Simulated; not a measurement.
## What is wrong with this input? (Al$_{2}$Ru)

Someone meant to compute Al$_{2}$Ru with PBE, plane waves and PAW and wrote this input.

```yaml
crystal:
  lattice:
    - [0.0, 3.9898374997, 4.3915250777]
    - [2.3524746913, 0.0, 4.3915250777]
    - [2.3524746913, 3.9898374997, 0.0]
  atoms:
    - { symbol: Al, position: [0.07906103, 0.42093897, 0.07906103] }
    - { symbol: Al, position: [0.42093897, 0.07906103, 0.42093897] }
    - { symbol: Al, position: [0.17093897, 0.82906103, 0.17093897] }
    - { symbol: Al, position: [0.5, 0.5, 0.5] }
    - { symbol: Ru, position: [0.75, 0.75, 0.75] }
    - { symbol: Ru, position: [0.82906103, 0.17093897, 0.82906103] }
basis:
  ecutwfc: 420
kpoints:
  mp_grid: { grid: [10, 10, 10] }
hamiltonian:
  xc: pbe
scf:
  occupations: { method: gaussian, width: 0.1 }
  max_iter: 97
output:
  forces: true
  stress: true
  eigenvalues: true
```

Command:

```bash
dft run input.yaml --threads 1 --pin off --max-ram 2560MiB --backend cpu --events-out ev --progress --plain --runs-dir out
```

The program printed (HF is the Harris–Foulkes energy, dr2 the density residual in eV):

```text
Pseudopotential: Al, paw, valence charge 3, recommended cutoff 420 eV (normal)
Pseudopotential: Ru, paw, valence charge 16, recommended cutoff 420 eV (normal)
Crystal: 6 atoms, lattice volume = 82.438 Å³
Basis set: ecut = 420 eV, 1625 PW (Γ), exchange–correlation on 80×72×64 points (8 copies of the dense FFT grid, shifted against one another)
Bands: 28, of which v1, the nominal top of the filled ones, is band 22 counted from 1 (21 counted from 0)
Symmetry: 2 space group operations
Space group: C2 (ITA 5), of the structure as read, at distance tolerance 4.4e-5 Å
k-points: 282 of 1000 (time reversal used)
Initial density: superposition of atomic densities, corrected by the library's trained network
SCF iter   1: HF=-13908.424990 eV  Δρ=7.97e-3  dr2=3.74e-2
SCF iter   2: HF=-13908.420017 eV  Δρ=3.45e-3  dr2=7.21e-3
SCF iter   3: HF=-13908.418798 eV  Δρ=6.45e-4  dr2=3.13e-4
SCF iter   4: HF=-13908.418749 eV  Δρ=1.01e-4  dr2=7.57e-6
SCF iter   5: HF=-13908.418729 eV  Δρ=2.97e-5  dr2=4.42e-7
SCF iter   6: F=-13908.418729 eV  HF=-13908.418729 eV  Δρ=4.03e-6  dr2=8.45e-9
SCF 1 converged in 6 iterations: F = -13908.418729 eV  dr2 = 8.45e-9
SCF converged after 6 iterations
Free energy (F): -13908.418729 eV
E sigma→0 (E₀):  -13908.408252 eV
Entropy (-TS):   -0.020954 eV (-3.492 meV/atom)
Fermi energy:    14.164055 eV
--- Forces (eV/Å), atoms counted from 1 ---
  atom   1  Al     0.00000000     0.39587508     0.00000000
  atom   2  Al     0.00000000    -0.54377511     0.00000000
  atom   3  Al     0.00000000    -0.18342685     0.00000000
  atom   4  Al     0.00000000     0.07484181     0.00000000
  atom   5  Ru     0.00000000    -1.33540910     0.00000000
  atom   6  Ru     0.00000000     1.59189324     0.00000000
--- Stress (GPa, compression-positive) ---
        5.458745       0.000000       9.935326
        0.000000       0.869193       0.000000
        9.935328       0.000000      26.045074
  P = ⅓ Tr σ = 10.7910 GPa (107.910 kbar)
```

Task: The run converged, but its numbers aren't those of the intended crystal and state. Why?

Result: The fault is two atoms' positions swapped. Two unlike atoms sit on each other's sites. The cure is the atoms on their own sites.

Mended input, as a difference (which also takes the smearing and iteration limit of the reference run):

```diff
 crystal:
   atoms:
-    - { symbol: Al, position: [0.5, 0.5, 0.5] }
+    - { symbol: Al, position: [0.82906103, 0.17093897, 0.82906103] }
-    - { symbol: Ru, position: [0.82906103, 0.17093897, 0.82906103] }
+    - { symbol: Ru, position: [0.5, 0.5, 0.5] }
 scf:
-  occupations: { method: gaussian, width: 0.1 }
-  max_iter: 97
+  occupations: { method: gaussian, width: 0.01 }
```

With the mended input the run converges and gives a pressure of 3.87 GPa, a largest force of 0.028 eV/Å, a gap on the mesh of 0.09 eV. The faulty run's energy lay 520 meV per atom higher.

The mended run took 27 s on 1 thread of Intel(R) Xeon(R) Platinum 8259CL CPU @ 2.50GHz (Skylake/Cascade Lake), with other jobs on the host, peak memory 0.61 GiB.